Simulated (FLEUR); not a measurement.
# MoPt (P-6m2) in FLEUR: further runs

One crystal, MoPt, is run at these levels: SCAN; tasks: band structure, equation of state.

All numbers are computed with FLEUR MaX-R8.1 (later development tree); they aren't measurements. Logs are shortened: lines on timing, memory, paths and dates and some standing lists are left out, and cuts for length are marked.

### Step 1. The crystal as given

It takes space group P-6m2 (No. 187, hexagonal). Conventional cell: a = 2.821 Å, b = 2.821 Å, c = 4.527 Å, α = 90.00°, β = 90.00°, γ = 120.00°. Around Pt (site symmetry -6m2) lie 6 Mo at 2.79 Å and 6 Pt at 2.82 Å. Mo (site symmetry -6m2) is surrounded by 6 Pt at 2.79 Å and 6 Mo at 2.82 Å.

The cell comes from a database or a generator and needn't be the stable form of this composition.

### Step 2. Band structure, SCAN

The input, inp.xml:

```xml
<?xml version="1.0" encoding="UTF-8" standalone="no"?>
<fleurInput fleurInputVersion="0.39">
   <comment>
      MoPt                                                                                                
   </comment>
   <calculationSetup>
      <cutoffs Kmax="4.22" Gmax="13.1" GmaxXC="13.1" numbands="0"/>
      <scfLoop itmax="80" minDistance="0.0001" maxIterBroyd="30" imix="Anderson" alpha="0.05" precondParam="0.0" spinf="2.0" sdNocoIR="T"/>
      <coreElectrons ctail="F" frcor="F" kcrel="0" coretail_lmax="0"/>
      <xcFunctional name="LibXC" relativisticCorrections="F">
         <LibXCName exchange="mgga_x_scan" correlation="mgga_c_scan"/>
         <AuxGGA exchange="117" correlation="130"/>
      </xcFunctional>
      <magnetism jspins="1"/>
      <soc l_soc="F" theta="0.0" phi="0.0" spav="F"/>
      <expertModes spex="0" secvar="F"/>
      <geometryOptimization l_f="F" forcealpha="1.0" forcemix="BFGS" epsdisp="0.00001" epsforce="0.00001"/>
      <ldaU l_linMix="F" mixParam="0.05" spinf="1.0"/>
   </calculationSetup>
   <cell>
      <bzIntegration valenceElectrons="32.0" mode="hist" fermiSmearingEnergy="0.00183747">
         <kPointListSelection listName="default-1"/>
         <!-- k-points included here -->
         <xi:include xmlns:xi="http://www.w3.org/2001/XInclude" href="kpts.xml"> </xi:include>
      </bzIntegration>
      <!-- symmetry operations included here -->
[... 36 lines left out ...]
         </electronConfig>
         <energyParameters s="5" p="5" d="4" f="4"/>
         <lo type="SCLO" l="0" n="4" eDeriv="0"/>
         <lo type="SCLO" l="1" n="4" eDeriv="0"/>
         <lo type="SCLO" l="1" n="4" eDeriv="1"/>
         <lo type="SCLO" l="2" n="4" eDeriv="2"/>
         <lo type="SCLO" l="3" n="4" eDeriv="2"/>
      </species>
   </atomSpecies>
   <atomGroups>
      <atomGroup species="Platinum (Pt)">
         <relPos label="                   1">1.000/3.000 -1.000/3.000 1.000/2.000</relPos>
         <force calculate="T" relaxXYZ="TTT"/>
      </atomGroup>
      <atomGroup species="Molybdenum (Mo)">
         <relPos label="                   2">-1.000/3.000 1.000/3.000 .0000000000</relPos>
         <force calculate="T" relaxXYZ="TTT"/>
      </atomGroup>
   </atomGroups>
   <output dos="F" band="F" slice="F">
      <checks vchk="F" cdinf="F"/>
      <bandDOS minEnergy="-.5*Htr" maxEnergy="0.5*Htr" sigma="0.015" storeEVData="T"/>
      <vacuumDOS vacdos="F" integ="F" star="F" nstars="0" locx1="0.0" locy1="0.0" locx2="0.0" locy2="0.0" nstm="0" tworkf="0.0"/>
      <unfoldingBand unfoldBand="F" supercellX="1" supercellY="1" supercellZ="1"/>
      <plotting iplot="0" polar="F">
         <plot TwoD="T" vec1="  1.0  0.0  0.0" vec2="  0.0  1.0  0.0" vec3="  0.0  0.0  1.0" zero="  0.0  0.0  0.0" file="plot"/>
      </plotting>
      <chargeDensitySlicing numkpt="0" minEigenval="0.0" maxEigenval="0.0" nnne="0" pallst="F"/>
      <specialOutput eonly="F"/>
      <moessbauerParams electricFieldGradient="T" isomerShift="T" coreHyperfine="T" valenceHyperfine="T"/>
      <magneticCircularDichroism mcd="F" energyLo="-10.0" energyUp="0.0"/>
   </output>
  <!-- We include the file relax.xml here to enable relaxations (see documentation) -->
  <xi:include xmlns:xi="http://www.w3.org/2001/XInclude" href="relax.xml"> <xi:fallback/> </xi:include>
</fleurInput>
```

The input, crystal.txt:

```
MoPt
&input cartesian=F /
2.8214747274  0.0000000000  0.0000000000
-1.4107373637  2.4434687900  0.0000000000
0.0000000000  0.0000000000  4.5270880000
1.8897261246
1.0 1.0 1.0

2
78 0.3333333333  0.6666666667  0.5000000000
42 0.6666666666  0.3333333334  0.0000000000

&kpt div1=11 div2=11 div3=6 gamma=T /
```

The input, inp.xml (bands):

```
<?xml version="1.0" encoding="UTF-8" standalone="no"?>
<fleurInput fleurInputVersion="0.39">
   <comment>
      MoPt                                                                                                
   </comment>
   <calculationSetup>
      <cutoffs Kmax="4.22" Gmax="13.1" GmaxXC="13.1" numbands="0"/>
      <scfLoop itmax="80" minDistance="0.0001" maxIterBroyd="30" imix="Anderson" alpha="0.05" precondParam="0.0" spinf="2.0" sdNocoIR="T"/>
      <coreElectrons ctail="F" frcor="F" kcrel="0" coretail_lmax="0"/>
      <xcFunctional name="LibXC" relativisticCorrections="F">
         <LibXCName exchange="mgga_x_scan" correlation="mgga_c_scan"/>
         <AuxGGA exchange="117" correlation="130"/>
      </xcFunctional>
      <magnetism jspins="1"/>
      <soc l_soc="F" theta="0.0" phi="0.0" spav="F"/>
      <expertModes spex="0" secvar="F"/>
      <geometryOptimization l_f="F" forcealpha="1.0" forcemix="BFGS" epsdisp="0.00001" epsforce="0.00001"/>
      <ldaU l_linMix="F" mixParam="0.05" spinf="1.0"/>
   </calculationSetup>
   <cell>
      <bzIntegration valenceElectrons="32.0" mode="hist" fermiSmearingEnergy="0.00183747">
         <kPointListSelection listName="path-1"/>
         <!-- k-points included here -->
         <xi:include xmlns:xi="http://www.w3.org/2001/XInclude" href="kpts.xml"> </xi:include>
      </bzIntegration>
      <!-- symmetry operations included here -->
[... 36 lines left out ...]
         </electronConfig>
         <energyParameters s="5" p="5" d="4" f="4"/>
         <lo type="SCLO" l="0" n="4" eDeriv="0"/>
         <lo type="SCLO" l="1" n="4" eDeriv="0"/>
         <lo type="SCLO" l="1" n="4" eDeriv="1"/>
         <lo type="SCLO" l="2" n="4" eDeriv="2"/>
         <lo type="SCLO" l="3" n="4" eDeriv="2"/>
      </species>
   </atomSpecies>
   <atomGroups>
      <atomGroup species="Platinum (Pt)">
         <relPos label="                   1">1.000/3.000 -1.000/3.000 1.000/2.000</relPos>
         <force calculate="T" relaxXYZ="TTT"/>
      </atomGroup>
      <atomGroup species="Molybdenum (Mo)">
         <relPos label="                   2">-1.000/3.000 1.000/3.000 .0000000000</relPos>
         <force calculate="T" relaxXYZ="TTT"/>
      </atomGroup>
   </atomGroups>
   <output dos="F" band="T" slice="F">
      <checks vchk="F" cdinf="F"/>
      <bandDOS minEnergy="-.5*Htr" maxEnergy="0.5*Htr" sigma="0.015" storeEVData="T"/>
      <vacuumDOS vacdos="F" integ="F" star="F" nstars="0" locx1="0.0" locy1="0.0" locx2="0.0" locy2="0.0" nstm="0" tworkf="0.0"/>
      <unfoldingBand unfoldBand="F" supercellX="1" supercellY="1" supercellZ="1"/>
      <plotting iplot="0" polar="F">
         <plot TwoD="T" vec1="  1.0  0.0  0.0" vec2="  0.0  1.0  0.0" vec3="  0.0  0.0  1.0" zero="  0.0  0.0  0.0" file="plot"/>
      </plotting>
      <chargeDensitySlicing numkpt="0" minEigenval="0.0" maxEigenval="0.0" nnne="0" pallst="F"/>
      <specialOutput eonly="F"/>
      <moessbauerParams electricFieldGradient="T" isomerShift="T" coreHyperfine="T" valenceHyperfine="T"/>
      <magneticCircularDichroism mcd="F" energyLo="-10.0" energyUp="0.0"/>
   </output>
  <!-- We include the file relax.xml here to enable relaxations (see documentation) -->
  <xi:include xmlns:xi="http://www.w3.org/2001/XInclude" href="relax.xml"> <xi:fallback/> </xi:include>
</fleurInput>
```

Potentials or basis: all-electron, FLAPW.

On the command line:

```
$ inpgen -f crystal.txt -profile fastHighL
$ # inp.xml edited to the form shown
$ fleur_MPI
$ fleur_MPI   # second run, on inp.xml (bands)
```

Output:

```text
Welcome to FLEUR        (www.flapw.de)
      MaX-Release 8.1          (www.max-centre.eu)
 func_ids         267         263         267         263
 MetaGGA potential functional detected - V_tau will be computed
 Auxiliary Potential for radial basis: exchange=         117  correlation=         130
The functional 'SCAN exchange of Sun, Ruzsinszky, and Perdew' is an exchange functional, it belongs to the 'MGGA' family and is defined in the reference(s):
[1] J. Sun, A. Ruzsinszky, and J. P. Perdew.,  Phys. Rev. Lett. 115, 036402 (2015)
The functional 'SCAN correlation of Sun, Ruzsinszky, and Perdew' is a correlation functional, it belongs to the 'MGGA' family and is defined in the reference(s):
[1] J. Sun, A. Ruzsinszky, and J. P. Perdew.,  Phys. Rev. Lett. 115, 036402 (2015)
 Using same functional for VXC and EXC

 ========== k-point set info ==========
 Selected k-point list: default-1
 k-point list type: mesh
 11 x 11 x 6
 Number of k points: 64

 ------------Calculation Setup---------------------------
 Number of MPI-tasks      :            1
 Number of PE/node        :            1
 Number of OMP-threads    :            1
 Most efficient MPI parallelization for:
           1           2           4           8          16          32          64
 Additional eigenvalue parallelization possible
 Number of basis functions:          352
 Approximate size of matrices (H+S) per k-point:         0.004 GB
 --------------------------------------------------------
The functional 'Hammer, Hansen, and Norskov' is an exchange functional, it belongs to the 'GGA' family and is defined in the reference(s):
[1] B. Hammer, L. B. Hansen, and J. K. Nørskov.,  Phys. Rev. B 59, 7413 (1999)
The functional 'Perdew, Burke & Ernzerhof' is a correlation functional, it belongs to the 'GGA' family and is defined in the reference(s):
[1] J. P. Perdew, K. Burke, and M. Ernzerhof.,  Phys. Rev. Lett. 77, 3865 (1996)
[2] J. P. Perdew, K. Burke, and M. Ernzerhof.,  Phys. Rev. Lett. 78, 1396 (1997)
 Using same functional for VXC and EXC
 Using auxiliary GGA potential for the first iteration of MetaGGA calculation.
 Reset of history
 Reset of history
 Iteration:     1   Distance:      54.70513999 me/bohr^3
The functional 'Hammer, Hansen, and Norskov' is an exchange functional, it belongs to the 'GGA' family and is defined in the reference(s):
[1] B. Hammer, L. B. Hansen, and J. K. Nørskov.,  Phys. Rev. B 59, 7413 (1999)
The functional 'Perdew, Burke & Ernzerhof' is a correlation functional, it belongs to the 'GGA' family and is defined in the reference(s):
[1] J. P. Perdew, K. Burke, and M. Ernzerhof.,  Phys. Rev. Lett. 77, 3865 (1996)
[2] J. P. Perdew, K. Burke, and M. Ernzerhof.,  Phys. Rev. Lett. 78, 1396 (1997)
 Using same functional for VXC and EXC
 Iteration:     2   Distance:      51.18299476 me/bohr^3
The functional 'Hammer, Hansen, and Norskov' is an exchange functional, it belongs to the 'GGA' family and is defined in the reference(s):
[1] B. Hammer, L. B. Hansen, and J. K. Nørskov.,  Phys. Rev. B 59, 7413 (1999)
The functional 'Perdew, Burke & Ernzerhof' is a correlation functional, it belongs to the 'GGA' family and is defined in the reference(s):
[1] J. P. Perdew, K. Burke, and M. Ernzerhof.,  Phys. Rev. Lett. 77, 3865 (1996)
[2] J. P. Perdew, K. Burke, and M. Ernzerhof.,  Phys. Rev. Lett. 78, 1396 (1997)
 Using same functional for VXC and EXC
 Iteration:     3   Distance:      48.50812651 me/bohr^3
The functional 'Hammer, Hansen, and Norskov' is an exchange functional, it belongs to the 'GGA' family and is defined in the reference(s):
[1] B. Hammer, L. B. Hansen, and J. K. Nørskov.,  Phys. Rev. B 59, 7413 (1999)
The functional 'Perdew, Burke & Ernzerhof' is a correlation functional, it belongs to the 'GGA' family and is defined in the reference(s):
[1] J. P. Perdew, K. Burke, and M. Ernzerhof.,  Phys. Rev. Lett. 77, 3865 (1996)
[2] J. P. Perdew, K. Burke, and M. Ernzerhof.,  Phys. Rev. Lett. 78, 1396 (1997)
 Using same functional for VXC and EXC
 Iteration:     4   Distance:      11.53826745 me/bohr^3
The functional 'Hammer, Hansen, and Norskov' is an exchange functional, it belongs to the 'GGA' family and is defined in the reference(s):
[1] B. Hammer, L. B. Hansen, and J. K. Nørskov.,  Phys. Rev. B 59, 7413 (1999)
The functional 'Perdew, Burke & Ernzerhof' is a correlation functional, it belongs to the 'GGA' family and is defined in the reference(s):
[1] J. P. Perdew, K. Burke, and M. Ernzerhof.,  Phys. Rev. Lett. 77, 3865 (1996)
[2] J. P. Perdew, K. Burke, and M. Ernzerhof.,  Phys. Rev. Lett. 78, 1396 (1997)
 Using same functional for VXC and EXC
 Iteration:     5   Distance:       4.65016711 me/bohr^3
The functional 'Hammer, Hansen, and Norskov' is an exchange functional, it belongs to the 'GGA' family and is defined in the reference(s):
[1] B. Hammer, L. B. Hansen, and J. K. Nørskov.,  Phys. Rev. B 59, 7413 (1999)
The functional 'Perdew, Burke & Ernzerhof' is a correlation functional, it belongs to the 'GGA' family and is defined in the reference(s):
[1] J. P. Perdew, K. Burke, and M. Ernzerhof.,  Phys. Rev. Lett. 77, 3865 (1996)
[2] J. P. Perdew, K. Burke, and M. Ernzerhof.,  Phys. Rev. Lett. 78, 1396 (1997)
 Using same functional for VXC and EXC
 Iteration:     6   Distance:       2.73432576 me/bohr^3
The functional 'Hammer, Hansen, and Norskov' is an exchange functional, it belongs to the 'GGA' family and is defined in the reference(s):
[1] B. Hammer, L. B. Hansen, and J. K. Nørskov.,  Phys. Rev. B 59, 7413 (1999)
The functional 'Perdew, Burke & Ernzerhof' is a correlation functional, it belongs to the 'GGA' family and is defined in the reference(s):
[1] J. P. Perdew, K. Burke, and M. Ernzerhof.,  Phys. Rev. Lett. 77, 3865 (1996)
[2] J. P. Perdew, K. Burke, and M. Ernzerhof.,  Phys. Rev. Lett. 78, 1396 (1997)
 Using same functional for VXC and EXC
[... 47 lines left out ...]
[2] J. P. Perdew, K. Burke, and M. Ernzerhof.,  Phys. Rev. Lett. 78, 1396 (1997)
 Using same functional for VXC and EXC
 Iteration:    14   Distance:       0.00391137 me/bohr^3
The functional 'Hammer, Hansen, and Norskov' is an exchange functional, it belongs to the 'GGA' family and is defined in the reference(s):
[1] B. Hammer, L. B. Hansen, and J. K. Nørskov.,  Phys. Rev. B 59, 7413 (1999)
The functional 'Perdew, Burke & Ernzerhof' is a correlation functional, it belongs to the 'GGA' family and is defined in the reference(s):
[1] J. P. Perdew, K. Burke, and M. Ernzerhof.,  Phys. Rev. Lett. 77, 3865 (1996)
[2] J. P. Perdew, K. Burke, and M. Ernzerhof.,  Phys. Rev. Lett. 78, 1396 (1997)
 Using same functional for VXC and EXC
 Iteration:    15   Distance:       0.00069323 me/bohr^3
The functional 'Hammer, Hansen, and Norskov' is an exchange functional, it belongs to the 'GGA' family and is defined in the reference(s):
[1] B. Hammer, L. B. Hansen, and J. K. Nørskov.,  Phys. Rev. B 59, 7413 (1999)
The functional 'Perdew, Burke & Ernzerhof' is a correlation functional, it belongs to the 'GGA' family and is defined in the reference(s):
[1] J. P. Perdew, K. Burke, and M. Ernzerhof.,  Phys. Rev. Lett. 77, 3865 (1996)
[2] J. P. Perdew, K. Burke, and M. Ernzerhof.,  Phys. Rev. Lett. 78, 1396 (1997)
 Using same functional for VXC and EXC
 Iteration:    16   Distance:       0.00058736 me/bohr^3
The functional 'Hammer, Hansen, and Norskov' is an exchange functional, it belongs to the 'GGA' family and is defined in the reference(s):
[1] B. Hammer, L. B. Hansen, and J. K. Nørskov.,  Phys. Rev. B 59, 7413 (1999)
The functional 'Perdew, Burke & Ernzerhof' is a correlation functional, it belongs to the 'GGA' family and is defined in the reference(s):
[1] J. P. Perdew, K. Burke, and M. Ernzerhof.,  Phys. Rev. Lett. 77, 3865 (1996)
[2] J. P. Perdew, K. Burke, and M. Ernzerhof.,  Phys. Rev. Lett. 78, 1396 (1997)
 Using same functional for VXC and EXC
 Iteration:    17   Distance:       0.00013298 me/bohr^3
The functional 'Hammer, Hansen, and Norskov' is an exchange functional, it belongs to the 'GGA' family and is defined in the reference(s):
[1] B. Hammer, L. B. Hansen, and J. K. Nørskov.,  Phys. Rev. B 59, 7413 (1999)
The functional 'Perdew, Burke & Ernzerhof' is a correlation functional, it belongs to the 'GGA' family and is defined in the reference(s):
[1] J. P. Perdew, K. Burke, and M. Ernzerhof.,  Phys. Rev. Lett. 77, 3865 (1996)
[2] J. P. Perdew, K. Burke, and M. Ernzerhof.,  Phys. Rev. Lett. 78, 1396 (1997)
 Using same functional for VXC and EXC
 Iteration:    18   Distance:       0.00004414 me/bohr^3

 ********************************************************************
 Run finished successfully
 Stop message:
   all done
 ********************************************************************
```

Run time: 86 s. Hardware: 1 thread of Arm Neoverse V2, shared host; peak memory 0.1 GiB.

What came out:

| Quantity | Value |
| --- | --- |
| Free energy | -612147.6039 eV |
| Band gap along the path | none (metal or under the smearing width) |
| Valence electrons inside the program's atomic spheres | Pt 16.48; Mo 11.57 (radii Pt 2.47, Mo 2.32 bohr) |

Levels at the corners of the path, in eV from the Fermi level:
```tsv
point	band 13	band 14	band 15	band 16	band 17	band 18	band 19	band 20
Γ	-2.57	-2.49	-2.49	-0.73	-0.73	0.08	2.32	2.32
M	-2.65	-2.21	-1.56	-0.40	2.54	2.85	4.02	5.75
K	-4.37	-2.02	-0.77	0.62	1.51	1.58	4.09	6.18
Γ	-2.57	-2.49	-2.49	-0.73	-0.73	0.08	2.32	2.32
A	-4.07	-2.81	-2.81	-2.14	0.09	0.09	2.22	2.22
L	-2.90	-0.90	-0.47	0.76	0.95	1.89	3.71	4.04
H	-4.31	-1.82	-1.12	-0.64	0.29	2.29	6.48	7.47
A	-4.07	-2.81	-2.81	-2.14	0.09	0.09	2.22	2.22
L	-2.90	-0.90	-0.47	0.76	0.95	1.89	3.71	4.04
M	-2.65	-2.21	-1.56	-0.40	2.54	2.85	4.02	5.75
K	-4.37	-2.02	-0.77	0.62	1.51	1.58	4.09	6.18
H	-4.31	-1.82	-1.12	-0.64	0.29	2.29	6.48	7.47
```

Core levels (eV from the Fermi level):
| atom | levels |
| --- | --- |
| 1 Pt | 1s1/2 -78315.2, 2s1/2 -13745.0, 2p1/2 -13170.6, 2p3/2 -11441.5, 3s1/2 -3226.3, 3p1/2 -2969.1, 3p3/2 -2589.0, 4s1/2 -691.2, 3d3/2 -2162.2, 3d5/2 -2080.3, 4p1/2 -582.2, 4p3/2 -491.7, 4d3/2 -313.5, 4d5/2 -296.7, 4f5/2 -69.1, 4f7/2 -65.6 |
| 2 Mo | 1s1/2 -19811.6, 2s1/2 -2795.3, 2p1/2 -2570.8, 2p3/2 -2464.2, 3s1/2 -473.5, 3p1/2 -388.2, 3p3/2 -370.6, 3d3/2 -220.0, 3d5/2 -216.6 |

Caveat: the meta-GGA is that of a development version, with a GGA for the radial functions and cores and without core tails; spin-orbit coupling is left out, which moves the levels of the heavy elements.

[end of part 1 of 2]
